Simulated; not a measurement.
Input for the program (plane-wave DFT), BaBiClO2:

```yaml
crystal:
  lattice:
    - [-2.048262, 2.048262, 6.904244]
    - [2.048262, -2.048262, 6.904244]
    - [2.048262, 2.048262, -6.904244]
  atoms:
    - { symbol: Ba, position: [0.862346, 0.862346, 0.0] }
    - { symbol: Bi, position: [0.172994, 0.172994, 0.0] }
    - { symbol: Cl, position: [0.481167, 0.481167, 0.0] }
    - { symbol: O, position: [0.741746, 0.241746, 0.5] }
    - { symbol: O, position: [0.241746, 0.741746, 0.5] }
basis:
  ecutwfc: 280
kpoints:
  mp_grid: { grid: [6, 6, 6] }
hamiltonian:
  xc: pbe
  dispersion: none
scf:
  occupations: { method: fixed }
output:
  forces: true
  stress: true
  eigenvalues: true
```

Command:

```bash
dft run input.yaml --threads 1 --pin off --max-ram 1331MiB --backend cpu --events-out ev --progress --plain --runs-dir out
```

From the log (HF is the Harris–Foulkes energy, dr2 the density residual in eV):

```text
Warning: basis.ecutwfc = 280 eV is below the records' recommended 420 eV, and the density's cutoff is lower with it unless basis.ecutrho_ratio is high enough to keep the records' density cutoff: compare with a run at a higher cutoff
basis.fft_grid_basis auto: the FFT boxes are laid along the combinations [[1, 0, 1], [0, 1, 1], [0, 0, 1]] of the cell's own vectors, 4.097, 4.097 and 7.487 Å long. The dense box has 24×24×45 points. Along the cell's own vectors, as sized, it would have 45×45×45, 3.52 times as many. Of the 8 symmetry operations that the crystal satisfies within crystal.symmetry.tolerance (time reversal apart …
Pseudopotential: Ba, paw, valence charge 10, recommended cutoff 420 eV (normal)
Pseudopotential: Bi, paw, valence charge 15, recommended cutoff 420 eV (normal)
Pseudopotential: Cl, paw, valence charge 7, recommended cutoff 420 eV (normal)
Pseudopotential: O, paw, valence charge 6, recommended cutoff 420 eV (normal)
Crystal: 5 atoms, lattice volume = 115.864 Å³
Basis set: ecut = 280 eV, 1231 PW (Γ), FFT grids on a1+a3, a2+a3, a3, exchange–correlation on 48×48×90 points (8 copies of the dense FFT grid, shifted against one another)
Bands: 27, of which v1, the nominal top of the filled ones, is band 22 counted from 1 (21 counted from 0)
Symmetry: 8 space group operations
Space group: I4mm (ITA 107), of the structure as read, at distance tolerance 4.9e-5 Å
k-points: 30 of 216 (time reversal used)
Initial density: superposition of atomic densities, corrected by the library's trained network
SCF iter   1: HF=-20563.295903 eV  Δρ=1.70e-2  dr2=9.51e-2
SCF iter   2: HF=-20563.291132 eV  Δρ=7.10e-3  dr2=3.81e-2
SCF iter   3: HF=-20563.290009 eV  Δρ=4.07e-3  dr2=3.61e-3
automatic band count: iteration 3 solves 26 bands in place of 27: the levels show a gap, and the empty bands left out lie too high to hold charge; the band table lists the bands solved (type scf.n_extra_bands for more)
SCF iter   4: HF=-20563.291826 eV  Δρ=1.16e-3  dr2=3.09e-4
SCF iter   5: HF=-20563.292052 eV  Δρ=1.75e-4  dr2=1.17e-5
SCF iter   6: HF=-20563.292142 eV  Δρ=1.80e-5  dr2=4.89e-7
SCF iter   7: F=-20563.292143 eV  HF=-20563.292143 eV  Δρ=4.30e-6  dr2=3.45e-8
SCF 1 converged in 7 iterations: F = -20563.292143 eV  dr2 = 3.45e-8
SCF converged after 7 iterations
Free energy (F): -20563.292143 eV
E sigma→0 (E₀):  -20563.292143 eV
Fermi energy:    6.347608 eV
--- Forces (eV/Å), atoms counted from 1 ---
  atom   1  Ba    -0.00000000    -0.00000000    -0.20271485
  atom   2  Bi    -0.00000000    -0.00000000     0.18271900
  atom   3  Cl    -0.00000000    -0.00000000    -0.03736652
  atom   4  O      0.00000000     0.00000000     0.02859675
  atom   5  O      0.00000000    -0.00000000     0.02859675
--- Stress (GPa, compression-positive) ---
       -1.092422       0.000000      -0.000000
        0.000000      -1.092422       0.000000
       -0.000000       0.000000      -0.808448
  P = ⅓ Tr σ = -0.9978 GPa (-9.978 kbar)
```

These settings were drawn at random to show what each does; none of the numbers is a converged property of the crystal.

Of two timed runs behind this (PBE single point; inputs of 5 atoms), the shorter took 11 s of wall time and the longer 21 s, on one thread (processor not recorded). The program was a development build.
